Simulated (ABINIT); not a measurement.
The system is BaO.

```xyz
2
Lattice="0.0000 2.7500 2.7500 2.7500 0.0000 2.7500 2.7500 2.7500 0.0000" Properties=species:S:1:pos:R:3 pbc="T T T"
Ba    0.0000    0.0000    0.0000
O     2.7500    2.7500    2.7500
```

Base run:

```yaml
Program: ABINIT 10.8.3 (patched build)
Functional: PBEsol
Potentials_or_basis: JTH PAW PBE v2.0
Cutoff: 626 eV
k_mesh: 8 × 8 × 8
Occupations: fermi-dirac, width 0.05 eV
Spin: no spin polarisation
```

Its results: band gap on the k mesh 1.81 eV, direct; pressure 1.0 GPa.

Q: The run is repeated on the same cell with these changes: functional from PBEsol to PBE. What comes out?

A: Band gap on the k mesh 1.92 eV, direct; pressure 4.4 GPa.

PBE binds less tightly than PBEsol, so the same cell stands under more pressure.

Caveats: this set's barium file shifts pressures by 1.5 GPa and gaps by 0.1 eV against other sets; spin-orbit coupling is left out, which moves the levels of the heavy elements; the PAW data sets were made with another functional, which shifts forces and pressure a little (some runs).

Wall times with 2 atoms in the input: PBE band structure, 50 s; PBEsol band structure, 54 s. They ran on one thread of Arm Neoverse V1. Launch command: `abinit run.abi > log 2>&1`. The times give a sense of scale, and aren't a controlled comparison. The hosts were shared with other jobs.
